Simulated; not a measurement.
# Relaxing scandium (hcp)

Computed with DFT, LDA (PW92), plane waves (420 eV) with PAW, scalar-relativistic. The PAW files were generated under PBE, with cores re-solved for the functional.

k-point mesh 11×11×6, Fermi-Dirac smearing 0.05 eV, starting moments 1.00 ×2 μB. Cell and atoms relax.

Starting structure:

```yaml
crystal:
  lattice:
    - [3.3090008396, 0.0, 0.0]
    - [-1.6545004198, 2.8656787882, 0.0]
    - [0.0, 0.0, 5.2733]
  atoms:
    - { symbol: Sc, position: [0.3333333333, 0.6666666667, 0.25], spin: 1.0 }
    - { symbol: Sc, position: [0.6666666667, 0.3333333333, 0.75], spin: 1.0 }
hamiltonian:
  xc: lda
  pseudopotentials:
    kind: paw
    paw:
      Sc: "pseudopotentials/Sc.paw"
basis:
  ecutwfc: 420
  fft_grid_basis: typed
kpoints:
  mp_grid: { grid: [11, 11, 6], shift: [0, 0, 0] }
magnetization:
  spin_polarized: true
scf:
  occupations: { method: fermi_dirac, width: 0.05 }
relax:
  max_steps: 60
  f_tol: 0.01
  cell: {}
```

Problem. What cell does the relaxation end in?

Solution. P6_3/mmc with a = 3.228 Å, c = 4.989 Å (c/a = 1.545); 22.51 Å³ per atom against 25.00 at the start (-10.0 %).

Problem. How much energy does the relaxation gain?

Solution. 47.8 meV per atom.

Problem. Which magnetic state does it end in?

Solution. non-magnetic.

A run of the calculation behind this (2 atoms in its input) took 8.2 s of wall time on 4 threads (processor not recorded). The program was a development build.
